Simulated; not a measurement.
All numbers below come from DFT PBE, scalar-relativistic, plane waves, PAW. All cells share a 420 eV cutoff and Γ-centred k meshes spaced at most about 0.3 Å⁻¹ (about 0.25 or finer for metals, 2π included). No spin polarisation in the final relaxations.

All energies are static (0 K, no zero-point motion).

Compare these two cells of Sc₂Al, each relaxed at this level.

A.

Space group P4/mmm (No. 123). a = 3.060 Å, b = 3.060 Å, c = 7.164 Å, α = 90.00°, β = 90.00°, γ = 90.00°
```
atom  site  symmetry       x       y       z
  Sc    2h       4mm  0.5000  0.5000  0.7757
  Al    1b     4/mmm  0.0000  0.0000  0.5000
```

B.

Space group P6_3/mmc (No. 194). a = 4.899 Å, b = 4.899 Å, c = 6.160 Å, α = 90.00°, β = 90.00°, γ = 120.00°
```csv
atom,site,symmetry,x,y,z
Sc,2a,-3m.,0.0000,0.0000,0.0000
Sc,2d,-6m2,0.3333,0.6667,0.7500
Al,2c,-6m2,0.3333,0.6667,0.2500
```

Question: Which form is favoured at zero pressure, and by what margin per atom?

Answer: B is lower, by 241 meV/atom. A has space group P4/mmm (No. 123), 22.4 Å³/atom and no gap on its mesh; B has the Ni2In type, space group P6_3/mmc (No. 194), 21.3 Å³/atom and no gap. Counting all near atoms (those within 1.25 times the shortest distance at each site; a slash parts the counts of unlike sites), A has Sc 9, Al 12 and B has Sc 11/14, Al 11. The denser one is the lower, and pressure would at first widen the difference. In A, around Sc lie 4 Al at 2.93 Å and 5 Sc at 3.06–3.21 Å; Al is surrounded by 8 Sc at 2.93 Å and 4 Al at 3.06 Å. In B, around Sc on a site of symmetry -3m lie 8 Sc at 3.08–3.22 Å and 6 Al at 3.22 Å; Sc on a site of symmetry -6m2 is surrounded by 3 Al at 2.83 Å, 2 Al at 3.08 Å and 6 Sc at 3.22 Å; Al has 3 Sc at 2.83 Å and 8 Sc at 3.08–3.22 Å. Origin: A was invented; B is a Materials Project cell, relaxed.

With atoms moved at random, P6_3/mmc came back. Other cells relaxed within their symmetry can be saddle points.

The Ni2In-type cell is clearly preferred over the tetragonal one, and the local environments suggest why. In B, all 11 near neighbours of Al are Sc, whereas in A Al has only 8 Sc neighbours and spends four contacts on a square Al net. B also has the shortest Sc–Al distances, 2.83 Å against 2.93 Å. Mixing of Sc 3d with Al 3s and 3p states, helped by modest charge transfer towards the more electronegative Al, favours such unlike contacts, so their greater number probably accounts for much of the energy difference. The layer sequence in A also places Sc directly above Sc between neighbouring slabs, a less efficient packing consistent with its larger volume.

The preference agrees with the Ni2In-type structure known for Sc₂Al. The margin is large for two metallic polymorphs, so modest vibrational differences are unlikely to reverse the order. The comparison does not establish stability against separation into Sc and a more Al-rich compound, which would require the energies of those competing phases.

Of two of the runs behind this (PBE cell relaxation; inputs of 3 to 6 atoms), the shorter took 41 s of wall time and the longer 48 s, on one thread of Intel Xeon Platinum 8488C (Sapphire Rapids). Launch command: `dft run input.yaml --threads 1 --pin off --max-ram 2560MiB --backend cpu --events-out ev --progress --plain --runs-dir out`. The hosts were shared, so the times are rough. The program was a development build.
